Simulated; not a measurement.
# BaAlGeH: levels along high-symmetry lines

```xyz
4
Lattice="4.3823 0.0000 0.0000 -2.1912 3.7952 0.0000 0.0000 0.0000 5.2501" Properties=species:S:1:pos:R:3 pbc="T T T"
Ba    0.0000    2.5301    0.5198
Al    0.0000    0.0000    3.3671
Ge    2.1912    1.2651    2.9019
H     0.0000    0.0000    5.1077
```

Atom numbers follow the list: Ba1, Al2, Ge3, H4.

The cell is the one relaxed in the Materials Project (mp-1207108), not relaxed further here; entries there can be hypothetical.

No spin–orbit coupling, which matters for the heavy atoms here.

The calculation used DFT, PBE, all-electron LAPW, scalar-relativistic.

Settings: a Γ-centred 7×7×5 k mesh, Fermi–Dirac smearing of 0.02 eV, basis error target 0.5 meV/atom, no spin polarisation.

Points in fractions of the reciprocal vectors of this cell: Γ (0, 0, 0), M (0.5, 0, 0), K (0.333, 0.333, 0), A (0, 0, 0.5), L (0.5, 0, 0.5), H (0.333, 0.333, 0.5). The path joins them by straight lines in the order Γ–M–K–Γ–A–L–H–A–L; legs that retrace an earlier one aren't tabulated. Energies are in eV from the top of the valence band.

**Question.** Is there a gap?

**Answer.** 0.83 eV.

**Question.** List the levels between -14 and 3 eV at the symmetry points.

**Answer.** 
Γ: -12.64, -12.30 (×2), -9.09, -4.26, -0.69, -0.34 (×2), 1.13
M: -12.95, -12.51, -12.42, -7.46, -5.73, -2.97, -1.03, -0.42, 0.84, 2.39
K: -12.79, -12.69, -12.49, -7.24, -5.54, -2.94, -2.57, -0.62, 1.34, 2.94
A: -12.88, -12.29 (×2), -8.32, -5.18, 0.00 (×3), 1.27, 2.00 (×2), 2.77 (×2)
L: -12.89, -12.61, -12.41, -7.73, -5.27, -3.20, -1.49, -0.71, 1.72
H: -12.76, -12.64, -12.58, -7.46, -5.73, -2.96, -2.12, -0.38

Time and hardware: the run behind this (4 atoms in its input) took 39 s (wall time) on one thread of Intel Xeon 6975P-C (Granite Rapids), with a peak memory of 0.46 GiB. The command was `dft run input.yaml --threads 1 --pin off --max-ram 4096MiB --backend cpu --events-out ev --progress --plain --runs-dir out`. The host was shared with other jobs. The program was a development build.
